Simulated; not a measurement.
LaP: the effect of functional

The system is LaP.

```xyz
2
Lattice="0.0000 3.0125 3.0125 3.0125 0.0000 3.0125 3.0125 3.0125 0.0000" Properties=species:S:1:pos:R:3 pbc="T T T"
La    0.0000    0.0000    0.0000
P     3.0125    3.0125    3.0125
```

Alike in all runs:

```yaml
Program: an electronic-structure code
Task: band structure
Potentials_or_basis: all-electron LAPW, scalar-relativistic
Basis_error_allowed: 0.001 eV/atom
k_mesh: 8 × 8 × 8
Occupations: fermi-dirac, width 0.05 eV
Spin: no spin polarisation
```

```csv
functional,cutoff,pressure (GPa)
PBEsol,152 eV (chosen from the basis error),-1.7
LDA,151 eV (chosen from the basis error),-3.2
r2SCAN,152 eV (chosen from the basis error),?
```

Problem. What does the run with functional r2SCAN give?

Solution. Pressure 1.9 GPa.

Cost: 3 timed runs behind this (inputs of 2 atoms) needed 5.1 to 6.4 s of wall time each, on 2 threads of Arm Neoverse V1. The hosts were shared, and the program was a development build.
